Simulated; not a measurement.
A crystal relaxed with r2SCAN+rVV10 in a plane-wave code has space group Pm (No. 6) and a = 5.349 Å, b = 3.710 Å, c = 9.329 Å, β = 97.8°.

| atom | site | x | y | z |
| --- | --- | --- | --- | --- |
| Zr | 1b | 0.7132 | 0.5000 | 0.3405 |
| Zr | 1a | 0.2868 | 0.0000 | 0.6623 |
| Se | 1a | 0.4622 | 0.0000 | 0.1576 |
| Se | 1b | 0.2369 | 0.5000 | 0.4448 |
| Se | 1a | 0.7623 | 0.0000 | 0.5585 |
| Xx | 1b | 0.1352 | 0.5000 | 0.8295 |
| Xx | 1a | 0.8810 | 0.0000 | 0.1813 |
| Xx | 1b | 0.5223 | 0.5000 | 0.8254 |

The r2SCAN gap is indirect, 0.90 eV (Γ to B), below the direct gap of 0.97 eV at B. The HSE06 gap is indirect, 1.29 eV (Γ to B), below the direct gap of 1.37 eV at B. Meshes: r2SCAN 6×8×4, HSE06 4×4×2.

Q: Which element is Xx?
A. O
B. S
C. Te

A: B. Xx is S: Zr2Se3S3 (Pm) from a database structure. Zr has 2 S at 2.61 Å and 6 Se at 2.74–2.85 Å; Zr has 4 S at 2.61–2.62 Å and 4 Se at 2.73–2.84 Å; Se has 1 S at 2.22 Å and 2 Zr at 2.74 Å; Se has 4 Zr at 2.73–2.85 Å; Se has 4 Zr at 2.74–2.84 Å; S has 1 S at 2.08 Å and 2 Zr at 2.62 Å; S has 1 Se at 2.22 Å and 2 Zr at 2.61 Å; S has 1 S at 2.08 Å and 2 Zr at 2.61 Å.

No spin polarisation and no zero-point or thermal motion.

Spin-orbit coupling is left out.

The meshes of the hybrids are coarse, so their gaps aren't converged to the digits shown.

Timing: 6 timed runs behind this (inputs of 8 atoms) took 23 s to 3.3 min of wall time each (median 93 s), on 4 threads of Intel Xeon Platinum 8488C (Sapphire Rapids). For example: r2SCAN single point, 25 s; r2SCAN+rVV10 relaxation, 2.4 min; HSE06 single point, 2.5 min. The times give a sense of scale, and aren't a controlled comparison. The hosts were shared, and the program was a development build.
